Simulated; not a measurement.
ScS: pressure against volume per atom

Results calculated with an electronic-structure code, not measured. Periodic Kohn-Sham DFT of a crystal at fixed atoms; pressure and stress are positive in compression; the energy is the free energy less that of spherical unpolarised free atoms; site moments are those in the method's own spheres, positive along +z.

Cell of the first row (space group Fm-3m, No. 225):
```
CELL_PARAMETERS angstrom
0.00000 2.55600 2.55600
2.55600 0.00000 2.55600
2.55600 2.55600 0.00000
ATOMIC_POSITIONS crystal
Sc 0.50000 0.50000 0.50000
S 0.00000 0.00000 0.00000
```

Settings of every row: method frozen-core PAW; functional PBE; relativity scalar; k mesh 11x11x11; filling fermi-dirac; smearing width 0.05 eV; wave cutoff 420 eV; paw set soft_2.

Atom start moment: 0 on all atoms.

Limits: the cell comes from a prototype or a list of computed structures and needn't be the stable phase.

| row | volume per atom (Å³) | pressure (GPa) |
| --- | --- | --- |
| 1 | 16.698 | 6.996 |
| 2 | 17.222 | 3.268 |
| 3 | 17.755 | 0.03 |
| 4 | 18.287 | ? |
| 5 | 18.82 | -5.089 |

Question: what pressure should row 4 give?

Worked fit of pressure. Take u = (V_r/V)^(2/3) − 1 with V_r = 17.489 Å³ an atom, which is twice the finite (Eulerian) strain; such expansions in the strain, on which the Birch-Murnaghan equation of state is built, carry the rest volume and the bulk modulus. The shown rows have u = 0.03134, 0.01031, -0.01001, -0.04772. Least squares give pressure = 1.5826 + 159.641 × u + 415.92 × u² GPa; a straight line predicts inner rows, each left out in turn, worse (root mean square 0.41 against 0.0096 GPa). The rows lie off it by 0.002, -0.005, 0.004, -0.001 (root mean square 0.0034 GPa). The pressure vanishes at u = -0.0102, or V = 17.76 Å³ an atom, and there the bulk modulus at fixed shape and fractions is B = −V dP/dV = (2/3)(1 + u) dP/du = 99.8 GPa. The withheld row has u = -0.02931, so the fit gives 1.5826 + 159.641 × (-0.02931) + 415.92 × (-0.02931)² = -2.739 GPa.

The calculation gave -2.733 GPa. The fit lies 0.006 GPa (0.05 % of the column's range) below it; its largest miss of a shown row is 0.005 GPa.

Run times: 5 timed runs behind this (inputs of 2 atoms) took 2 to 10 s of wall time each (median 2.2 s), on one thread (processor not recorded). The program was a development build.
